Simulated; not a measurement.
# YSb: input, output and frames of a trajectory

The calculation used DFT PBE, scalar-relativistic, plane waves, PAW. Settings: plane waves to 420 eV, k-mesh 2×2×2 (shifted by 0.5, 0.5, 0.5 steps), Fermi–Dirac smearing 0.069 eV. The mesh is coarse. No spin polarisation.

16 atoms, starting at 1.02 times the perfect crystal's volume (space group Fm-3m, the cell as given, not relaxed at this level); constant energy, velocities drawn at 800 K, fixed cell; 34 steps of 6 fs. The run is short and not equilibrated. The time step is on the long side.

The run converged.

The run took 110 s on 4 threads of Intel(R) Xeon(R) 6975P-C (Granite Rapids), with other jobs on the host, peak memory 1.6 GiB.

Command:
```bash
dft run input.yaml --threads 4 --pin off --max-ram 5120MiB --backend cpu --events-out ev --progress --plain --runs-dir out
```

Input:
```yaml
crystal:
  lattice:
    - [-6.2309945722, -6.2309945722, 0.0]
    - [-6.2309945722, 0.0, -6.2309945722]
    - [0.0, -6.2309945722, -6.2309945722]
  atoms:
    - { symbol: "Y", position: [0.25, 0.25, 0.25] }
    - { symbol: "Y", position: [0.75, 0.25, 0.25] }
    - { symbol: "Y", position: [0.25, 0.75, 0.25] }
    - { symbol: "Y", position: [0.75, 0.75, 0.25] }
    - { symbol: "Y", position: [0.25, 0.25, 0.75] }
    - { symbol: "Y", position: [0.75, 0.25, 0.75] }
    - { symbol: "Y", position: [0.25, 0.75, 0.75] }
    - { symbol: "Y", position: [0.75, 0.75, 0.75] }
    - { symbol: Sb, position: [0.5, 0.5, 0.5] }
    - { symbol: Sb, position: [0.0, 0.5, 0.5] }
    - { symbol: Sb, position: [0.5, 0.0, 0.5] }
    - { symbol: Sb, position: [0.0, 0.0, 0.5] }
    - { symbol: Sb, position: [0.5, 0.5, 0.0] }
    - { symbol: Sb, position: [0.0, 0.5, 0.0] }
    - { symbol: Sb, position: [0.5, 0.0, 0.0] }
    - { symbol: Sb, position: [0.0, 0.0, 0.0] }
basis:
  ecutwfc: 420
kpoints:
  mp_grid: { grid: [2, 2, 2], shift: [0.5, 0.5, 0.5] }
hamiltonian:
  xc: pbe
scf:
  occupations: { method: fermi_dirac, width: 0.0689 }
  lower_state_search: "off"
  convergence: { dr2_threshold: 1.0e-07 }
output:
  forces: true
  stress: true
md:
  timestep: 6.0
  n_steps: 34
  ensemble: nve
  temperature: 800.0
  initial_velocities: maxwell_boltzmann
  seed: 62812
```

Output (its end):
```
...
SCF converged after 6 iterations
Free energy (F): -82683.301136 eV
Harris-Foulkes:  -82683.301136 eV  (|F-HF|=1.30e-8)
Internal energy: -82683.277997 eV  (E = F + TS)
E sigma→0 (E₀):  -82683.289566 eV
Entropy (-TS):   -0.023139 eV (-1.446 meV/atom)
Fermi energy:    9.842208 eV
--- Per-component energies (eV) ---
  E_band       = -2224.417204
  E_kinetic    = 4102.972535
  E_local      = -17978.596423  (includes V_loc(G=0)·N_el)
  E_nonlocal   = 3303.762501
  E_hartree    = 7562.851932
  E_xc         = -2500.292268
  E_vxc        = -2371.638950  (∫ρ·V_xc dr)
  E_paw        = -59219.092235  (= ΣΔE_a)
  E_vpaw       = -4406.619555  (= ΣTr[D̂ρ^β])
  E_aug_tail   = 0.000013  (compensation charges beyond the density's cutoff)
  E_ewald      = -17954.884052
  E_smearing   = -0.023139  (= −TS)
  E_closure    = -0.000000  (closes the sum)
  Σ components = -82683.301136   (vs F -82683.301136, Δ=0.00e0)
--- Forces (eV/Å), atoms counted from 1 ---
  atom   1  Y      0.66924105     0.11550102     0.02161805
  atom   2  Y     -0.20970880    -0.30257074    -0.33113029
  atom   3  Y     -0.03746842    -0.00709408     0.43026590
  atom   4  Y     -0.54851701     0.56221920     0.23020442
  atom   5  Y     -0.01618939    -0.10842483    -0.43971523
  atom   6  Y      0.22114954     0.36836352    -0.45522615
  atom   7  Y     -0.64561257     0.10238568     0.15124974
  atom   8  Y      0.14606895    -0.11577924    -0.15952564
  atom   9  Sb     0.53623367    -0.17350897     0.51804173
  atom  10  Sb     0.29692510    -0.97759627     1.04579749
  atom  11  Sb    -0.02514041     0.32330116     0.45503730
  atom  12  Sb     0.35359365     0.50007713    -0.20300729
  atom  13  Sb    -0.81364291    -0.03194657    -0.17835938
  atom  14  Sb     0.84332932    -0.43879919     0.44935007
  atom  15  Sb    -0.49369761     0.19981402    -0.82460102
  atom  16  Sb    -0.27658466    -0.01592697    -0.71003102
  max |Σ_I F_I| component: 3.13e-5 eV/Å
--- Stress (GPa, compression-positive) ---
        0.099266      -0.306755      -0.479582
       -0.306755      -0.209885      -0.254813
       -0.479582      -0.254813       0.261111
  P = ⅓ Tr σ = 0.0502 GPa (0.502 kbar)
--- MD trajectory: 34 steps, t = 0.0 → 204.0 fs ---
  final state: T = 407.0 K   F+E_penalty+E_count = -82683.30113594 eV   E_kin = 0.789078 eV
  conserved energy: peak-to-peak 8.125e-3 eV (5.078e-4 eV/atom) over 204.0 fs
```

Frames along the run (Å, eV/Å; dE is the potential energy from the first frame):

```xyz
16
Lattice="-6.231 -6.231 0.000 -6.231 0.000 -6.231 0.000 -6.231 -6.231" Properties=species:S:1:pos:R:3:forces:R:3 pbc="T T T" time_fs=0.00 dE_eV=0.0000 T_K=800
Y    -3.115   -3.115   -3.115    0.000    0.000    0.000
Y    -6.231   -6.231   -3.115    0.000    0.000    0.000
Y    -6.231   -3.115   -6.231    0.000    0.000    0.000
Y    -9.346   -6.231   -6.231    0.000    0.000    0.000
Y    -3.115   -6.231   -6.231    0.000    0.000    0.000
Y    -6.231   -9.346   -6.231    0.000    0.000    0.000
Y    -6.231   -6.231   -9.346    0.000    0.000    0.000
Y    -9.346   -9.346   -9.346    0.000    0.000    0.000
Sb   -6.231   -6.231   -6.231    0.000    0.000    0.000
Sb   -3.115   -3.115   -6.231    0.000    0.000    0.000
Sb   -3.115   -6.231   -3.115    0.000    0.000    0.000
Sb    0.000   -3.115   -3.115    0.000    0.000    0.000
Sb   -6.231   -3.115   -3.115    0.000    0.000    0.000
Sb   -3.115    0.000   -3.115    0.000    0.000    0.000
Sb   -3.115   -3.115    0.000    0.000    0.000    0.000
Sb    0.000    0.000    0.000    0.000    0.000    0.000
16
Lattice="-6.231 -6.231 0.000 -6.231 0.000 -6.231 0.000 -6.231 -6.231" Properties=species:S:1:pos:R:3:forces:R:3 pbc="T T T" time_fs=18.00 dE_eV=0.2894 T_K=652
Y    -3.078   -3.110   -3.164   -0.331   -0.012    0.441
Y    -6.213   -6.310   -3.094   -0.077    0.566   -0.136
Y    -6.220   -3.102   -6.161   -0.003   -0.257   -0.251
Y    -9.392   -6.173   -6.333    0.309   -0.249    0.645
Y    -3.055   -6.187   -6.317   -0.376   -0.323    0.302
Y    -6.238   -9.348   -6.198    0.127    0.051   -0.329
Y    -6.305   -6.235   -9.335    0.535   -0.019    0.130
Y    -9.410   -9.301   -9.371    0.327   -0.412    0.164
Sb   -6.198   -6.264   -6.161   -0.163    0.225   -0.382
Sb   -3.078   -3.156   -6.151   -0.284    0.469   -0.685
Sb   -3.103   -6.216   -3.123   -0.135    0.018   -0.238
Sb    0.012   -3.090   -3.114   -0.100   -0.424    0.192
Sb   -6.304   -3.110   -3.134    0.283   -0.105    0.292
Sb   -3.057   -0.045   -3.105   -0.416    0.418   -0.422
Sb   -3.134   -3.085   -0.035    0.084   -0.044    0.083
Sb   -0.015   -0.018   -0.011    0.222    0.097    0.196
16
Lattice="-6.231 -6.231 0.000 -6.231 0.000 -6.231 0.000 -6.231 -6.231" Properties=species:S:1:pos:R:3:forces:R:3 pbc="T T T" time_fs=30.00 dE_eV=0.6933 T_K=445
Y    -3.059   -3.107   -3.189   -0.465   -0.013    0.744
Y    -6.203   -6.353   -3.082   -0.102    0.889   -0.183
Y    -6.213   -3.097   -6.119   -0.001   -0.376   -0.429
Y    -9.417   -6.138   -6.390    0.451   -0.347    0.983
Y    -3.021   -6.163   -6.369   -0.587   -0.487    0.489
Y    -6.241   -9.348   -6.182    0.185    0.065   -0.480
Y    -6.346   -6.237   -9.325    0.815   -0.031    0.174
Y    -9.447   -9.278   -9.384    0.540   -0.585    0.209
Sb   -6.178   -6.283   -6.120   -0.240    0.348   -0.607
Sb   -3.056   -3.178   -6.106   -0.448    0.693   -1.097
Sb   -3.096   -6.206   -3.130   -0.248    0.004   -0.375
Sb    0.019   -3.078   -3.110   -0.196   -0.699    0.278
Sb   -6.350   -3.108   -3.142    0.413   -0.140    0.479
Sb   -3.023   -0.070   -3.103   -0.613    0.616   -0.645
Sb   -3.145   -3.065   -0.057    0.136   -0.089    0.154
Sb   -0.022   -0.029   -0.017    0.360    0.151    0.307
16
Lattice="-6.231 -6.231 0.000 -6.231 0.000 -6.231 0.000 -6.231 -6.231" Properties=species:S:1:pos:R:3:forces:R:3 pbc="T T T" time_fs=48.00 dE_eV=1.2208 T_K=174
Y    -3.044   -3.102   -3.203   -0.544   -0.017    0.999
Y    -6.190   -6.391   -3.069   -0.105    1.141   -0.174
Y    -6.202   -3.101   -6.069    0.007   -0.439   -0.658
Y    -9.441   -6.097   -6.445    0.564   -0.433    1.250
Y    -2.988   -6.142   -6.432   -0.761   -0.581    0.712
Y    -6.240   -9.347   -6.172    0.190    0.044   -0.553
Y    -6.381   -6.242   -9.305    1.053   -0.035    0.173
Y    -9.486   -9.261   -9.398    0.746   -0.675    0.228
Sb   -6.154   -6.303   -6.071   -0.313    0.474   -0.862
Sb   -3.034   -3.195   -6.063   -0.599    0.852   -1.482
Sb   -3.092   -6.191   -3.150   -0.361   -0.060   -0.463
Sb    0.025   -3.076   -3.098   -0.329   -0.927    0.318
Sb   -6.409   -3.108   -3.144    0.566   -0.158    0.670
Sb   -2.986   -0.094   -3.115   -0.805    0.786   -0.848
Sb   -3.158   -3.037   -0.087    0.213   -0.168    0.279
Sb   -0.025   -0.042   -0.017    0.478    0.198    0.413
16
Lattice="-6.231 -6.231 0.000 -6.231 0.000 -6.231 0.000 -6.231 -6.231" Properties=species:S:1:pos:R:3:forces:R:3 pbc="T T T" time_fs=60.00 dE_eV=1.3291 T_K=119
Y    -3.045   -3.099   -3.194   -0.529   -0.033    0.919
Y    -6.183   -6.394   -3.064   -0.097    1.094   -0.128
Y    -6.194   -3.112   -6.048    0.013   -0.402   -0.741
Y    -9.447   -6.078   -6.458    0.585   -0.483    1.234
Y    -2.981   -6.139   -6.461   -0.754   -0.538    0.788
Y    -6.236   -9.345   -6.176    0.134    0.007   -0.493
Y    -6.385   -6.246   -9.288    1.052   -0.029    0.132
Y    -9.498   -9.262   -9.402    0.752   -0.639    0.237
Sb   -6.142   -6.310   -6.050   -0.342    0.511   -0.959
Sb   -3.027   -3.194   -6.055   -0.625    0.855   -1.497
Sb   -3.094   -6.181   -3.170   -0.344   -0.119   -0.403
Sb    0.024   -3.087   -3.086   -0.371   -0.875    0.284
Sb   -6.440   -3.110   -3.136    0.665   -0.155    0.687
Sb   -2.973   -0.099   -3.134   -0.867    0.826   -0.863
Sb   -3.164   -3.021   -0.103    0.260   -0.221    0.371
Sb   -0.020   -0.048   -0.012    0.468    0.203    0.432
16
Lattice="-6.231 -6.231 0.000 -6.231 0.000 -6.231 0.000 -6.231 -6.231" Properties=species:S:1:pos:R:3:forces:R:3 pbc="T T T" time_fs=78.00 dE_eV=1.1062 T_K=232
Y    -3.061   -3.096   -3.155   -0.427   -0.068    0.443
Y    -6.176   -6.368   -3.059   -0.089    0.753   -0.031
Y    -6.183   -3.140   -6.038    0.007   -0.240   -0.719
Y    -9.438   -6.063   -6.443    0.544   -0.552    0.945
Y    -2.991   -6.149   -6.481   -0.566   -0.337    0.760
Y    -6.225   -9.342   -6.195   -0.013   -0.067   -0.265
Y    -6.361   -6.253   -9.259    0.824   -0.012    0.016
Y    -9.495   -9.282   -9.402    0.541   -0.461    0.254
Sb   -6.132   -6.310   -6.040   -0.367    0.483   -0.966
Sb   -3.030   -3.175   -6.074   -0.554    0.738   -1.189
Sb   -3.104   -6.170   -3.208   -0.175   -0.215   -0.161
Sb    0.015   -3.122   -3.062   -0.334   -0.524    0.155
Sb   -6.473   -3.117   -3.110    0.826   -0.135    0.509
Sb   -2.971   -0.089   -3.182   -0.858    0.758   -0.657
Sb   -3.168   -3.001   -0.119    0.316   -0.301    0.527
Sb   -0.003   -0.052    0.004    0.325    0.181    0.380
16
Lattice="-6.231 -6.231 0.000 -6.231 0.000 -6.231 0.000 -6.231 -6.231" Properties=species:S:1:pos:R:3:forces:R:3 pbc="T T T" time_fs=96.00 dE_eV=0.7372 T_K=421
Y    -3.092   -3.095   -3.100   -0.263   -0.080   -0.187
Y    -6.172   -6.316   -3.056   -0.089    0.282    0.068
Y    -6.171   -3.176   -6.053   -0.036    0.025   -0.565
Y    -9.410   -6.068   -6.395    0.409   -0.556    0.436
Y    -3.021   -6.171   -6.475   -0.238   -0.035    0.600
Y    -6.216   -9.342   -6.224   -0.166   -0.145    0.075
Y    -6.308   -6.260   -9.230    0.436    0.001   -0.159
Y    -9.473   -9.319   -9.394    0.172   -0.154    0.230
Sb   -6.131   -6.298   -6.054   -0.375    0.343   -0.796
Sb   -3.047   -3.137   -6.123   -0.374    0.497   -0.703
Sb   -3.118   -6.164   -3.250    0.053   -0.302    0.142
Sb   -0.002   -3.171   -3.034   -0.224   -0.041   -0.033
Sb   -6.484   -3.127   -3.071    0.968   -0.091    0.148
Sb   -2.991   -0.060   -3.245   -0.714    0.501   -0.181
Sb   -3.163   -2.989   -0.122    0.338   -0.386    0.687
Sb    0.022   -0.052    0.031    0.101    0.139    0.238
16
Lattice="-6.231 -6.231 0.000 -6.231 0.000 -6.231 0.000 -6.231 -6.231" Properties=species:S:1:pos:R:3:forces:R:3 pbc="T T T" time_fs=108.00 dE_eV=0.5932 T_K=495
Y    -3.118   -3.096   -3.066   -0.139   -0.068   -0.531
Y    -6.172   -6.275   -3.053   -0.090   -0.019    0.117
Y    -6.164   -3.200   -6.074   -0.090    0.234   -0.426
Y    -9.383   -6.082   -6.353    0.274   -0.487    0.011
Y    -3.046   -6.187   -6.458    0.000    0.166    0.462
Y    -6.212   -9.344   -6.242   -0.231   -0.181    0.327
Y    -6.263   -6.265   -9.214    0.154   -0.002   -0.296
Y    -9.454   -9.346   -9.383   -0.065    0.094    0.166
Sb   -6.135   -6.285   -6.075   -0.364    0.193   -0.597
Sb   -3.065   -3.104   -6.167   -0.215    0.280   -0.369
Sb   -3.127   -6.165   -3.276    0.172   -0.338    0.320
Sb   -0.017   -3.204   -3.015   -0.148    0.258   -0.172
Sb   -6.478   -3.135   -3.042    1.009   -0.041   -0.132
Sb   -3.014   -0.033   -3.291   -0.540    0.237    0.259
Sb   -3.155   -2.987   -0.114    0.325   -0.435    0.754
Sb    0.040   -0.050    0.052   -0.051    0.109    0.109
16
Lattice="-6.231 -6.231 0.000 -6.231 0.000 -6.231 0.000 -6.231 -6.231" Properties=species:S:1:pos:R:3:forces:R:3 pbc="T T T" time_fs=126.00 dE_eV=0.6218 T_K=481
Y    -3.161   -3.099   -3.032    0.051   -0.039   -0.778
Y    -6.173   -6.215   -3.045   -0.090   -0.405    0.141
Y    -6.156   -3.228   -6.118   -0.198    0.529   -0.191
Y    -9.335   -6.116   -6.292    0.042   -0.273   -0.678
Y    -3.083   -6.206   -6.421    0.290    0.359    0.259
Y    -6.213   -9.353   -6.259   -0.242   -0.187    0.663
Y    -6.193   -6.273   -9.198   -0.251   -0.026   -0.489
Y    -9.428   -9.384   -9.363   -0.283    0.452    0.002
Sb   -6.150   -6.261   -6.118   -0.299   -0.076   -0.221
Sb   -3.094   -3.050   -6.239    0.032   -0.089    0.102
Sb   -3.137   -6.172   -3.308    0.255   -0.334    0.516
Sb   -0.042   -3.248   -2.992   -0.063    0.605   -0.384
Sb   -6.448   -3.147   -3.003    0.922    0.077   -0.514
Sb   -3.061    0.012   -3.352   -0.188   -0.199    0.984
Sb   -3.136   -2.993   -0.086    0.257   -0.458    0.693
Sb    0.067   -0.045    0.086   -0.237    0.065   -0.106
16
Lattice="-6.231 -6.231 0.000 -6.231 0.000 -6.231 0.000 -6.231 -6.231" Properties=species:S:1:pos:R:3:forces:R:3 pbc="T T T" time_fs=144.00 dE_eV=0.8142 T_K=383
Y    -3.202   -3.104   -3.023    0.244   -0.011   -0.690
Y    -6.178   -6.169   -3.031   -0.100   -0.686    0.095
Y    -6.156   -3.238   -6.168   -0.302    0.701    0.059
Y    -9.286   -6.160   -6.255   -0.171    0.028   -1.167
Y    -3.110   -6.212   -6.374    0.424    0.373    0.063
Y    -6.223   -9.368   -6.253   -0.161   -0.127    0.821
Y    -6.131   -6.281   -9.200   -0.611   -0.054   -0.582
Y    -9.411   -9.406   -9.343   -0.298    0.683   -0.209
Sb   -6.172   -6.240   -6.167   -0.142   -0.300    0.152
Sb   -3.123   -2.998   -6.309    0.238   -0.465    0.529
Sb   -3.141   -6.189   -3.327    0.244   -0.258    0.655
Sb   -0.069   -3.277   -2.978   -0.006    0.806   -0.582
Sb   -6.394   -3.158   -2.976    0.644    0.210   -0.734
Sb   -3.112    0.052   -3.389    0.219   -0.540    1.501
Sb   -3.111   -3.010   -0.041    0.126   -0.388    0.405
Sb    0.087   -0.038    0.116   -0.349    0.027   -0.316
16
Lattice="-6.231 -6.231 0.000 -6.231 0.000 -6.231 0.000 -6.231 -6.231" Properties=species:S:1:pos:R:3:forces:R:3 pbc="T T T" time_fs=156.00 dE_eV=0.9143 T_K=331
Y    -3.224   -3.107   -3.032    0.378    0.012   -0.527
Y    -6.183   -6.151   -3.021   -0.118   -0.788    0.033
Y    -6.161   -3.232   -6.201   -0.342    0.704    0.215
Y    -9.256   -6.190   -6.252   -0.298    0.248   -1.199
Y    -3.120   -6.210   -6.342    0.419    0.304   -0.080
Y    -6.233   -9.381   -6.233   -0.080   -0.053    0.766
Y    -6.101   -6.287   -9.212   -0.813   -0.058   -0.549
Y    -9.406   -9.408   -9.334   -0.225    0.719   -0.347
Sb   -6.189   -6.229   -6.198    0.014   -0.378    0.349
Sb   -3.139   -2.970   -6.349    0.330   -0.701    0.780
Sb   -3.139   -6.203   -3.330    0.204   -0.180    0.731
Sb   -0.087   -3.285   -2.977    0.032    0.859   -0.678
Sb   -6.348   -3.162   -2.969    0.377    0.266   -0.744
Sb   -3.143    0.071   -3.393    0.497   -0.669    1.557
Sb   -3.093   -3.027   -0.004    0.008   -0.290    0.137
Sb    0.096   -0.033    0.133   -0.383    0.006   -0.445
16
Lattice="-6.231 -6.231 0.000 -6.231 0.000 -6.231 0.000 -6.231 -6.231" Properties=species:S:1:pos:R:3:forces:R:3 pbc="T T T" time_fs=174.00 dE_eV=0.9329 T_K=322
Y    -3.247   -3.112   -3.058    0.572    0.056   -0.266
Y    -6.194   -6.147   -3.004   -0.162   -0.766   -0.087
Y    -6.179   -3.202   -6.244   -0.322    0.536    0.383
Y    -9.220   -6.225   -6.281   -0.468    0.541   -0.802
Y    -3.123   -6.197   -6.296    0.305    0.149   -0.293
Y    -6.249   -9.401   -6.182    0.053    0.097    0.449
Y    -6.081   -6.299   -9.245   -0.987   -0.025   -0.352
Y    -9.404   -9.391   -9.330   -0.071    0.564   -0.466
Sb   -6.213   -6.222   -6.237    0.281   -0.370    0.521
Sb   -3.157   -2.943   -6.391    0.386   -0.983    1.058
Sb   -3.134   -6.229   -3.320    0.122   -0.032    0.780
Sb   -0.113   -3.278   -2.989    0.114    0.823   -0.696
Sb   -6.273   -3.163   -2.973   -0.098    0.241   -0.578
Sb   -3.179    0.085   -3.366    0.848   -0.709    1.230
Sb   -3.065   -3.058    0.052   -0.189   -0.101   -0.274
Sb    0.100   -0.025    0.148   -0.383   -0.021   -0.608
16
Lattice="-6.231 -6.231 0.000 -6.231 0.000 -6.231 0.000 -6.231 -6.231" Properties=species:S:1:pos:R:3:forces:R:3 pbc="T T T" time_fs=186.00 dE_eV=0.8750 T_K=351
Y    -3.251   -3.114   -3.082    0.668    0.088   -0.128
Y    -6.204   -6.159   -2.994   -0.192   -0.632   -0.180
Y    -6.197   -3.171   -6.265   -0.244    0.340    0.435
Y    -9.205   -6.239   -6.317   -0.545    0.643   -0.393
Y    -3.119   -6.185   -6.271    0.184    0.040   -0.397
Y    -6.260   -9.413   -6.139    0.132    0.212    0.123
Y    -6.086   -6.307   -9.275   -0.955    0.021   -0.157
Y    -9.405   -9.368   -9.336    0.029    0.336   -0.428
Sb   -6.226   -6.222   -6.256    0.433   -0.306    0.555
Sb   -3.163   -2.938   -6.404    0.373   -1.072    1.137
Sb   -3.128   -6.246   -3.302    0.064    0.094    0.725
Sb   -0.129   -3.262   -3.008    0.193    0.730   -0.583
Sb   -6.224   -3.160   -2.984   -0.422    0.150   -0.411
Sb   -3.192    0.085   -3.330    0.958   -0.643    0.903
Sb   -3.049   -3.081    0.087   -0.321    0.029   -0.520
Sb    0.098   -0.020    0.149   -0.356   -0.030   -0.684
16
Lattice="-6.231 -6.231 0.000 -6.231 0.000 -6.231 0.000 -6.231 -6.231" Properties=species:S:1:pos:R:3:forces:R:3 pbc="T T T" time_fs=204.00 dE_eV=0.7658 T_K=407
Y    -3.238   -3.114   -3.121    0.669    0.116    0.022
Y    -6.225   -6.195   -2.986   -0.210   -0.303   -0.331
Y    -6.230   -3.116   -6.284   -0.037   -0.007    0.430
Y    -9.199   -6.242   -6.380   -0.549    0.562    0.230
Y    -3.108   -6.167   -6.244   -0.016   -0.108   -0.440
Y    -6.271   -9.425   -6.072    0.221    0.368   -0.455
Y    -6.121   -6.318   -9.323   -0.646    0.102    0.151
Y    -9.405   -9.325   -9.357    0.146   -0.116   -0.160
Sb   -6.236   -6.228   -6.272    0.536   -0.174    0.518
Sb   -3.164   -2.954   -6.400    0.297   -0.978    1.046
Sb   -3.118   -6.270   -3.260   -0.025    0.323    0.455
Sb   -0.149   -3.223   -3.047    0.354    0.500   -0.203
Sb   -6.160   -3.153   -3.010   -0.814   -0.032   -0.178
Sb   -3.190    0.071   -3.258    0.843   -0.439    0.449
Sb   -3.032   -3.114    0.127   -0.494    0.200   -0.825
Sb    0.088   -0.013    0.136   -0.277   -0.016   -0.710
```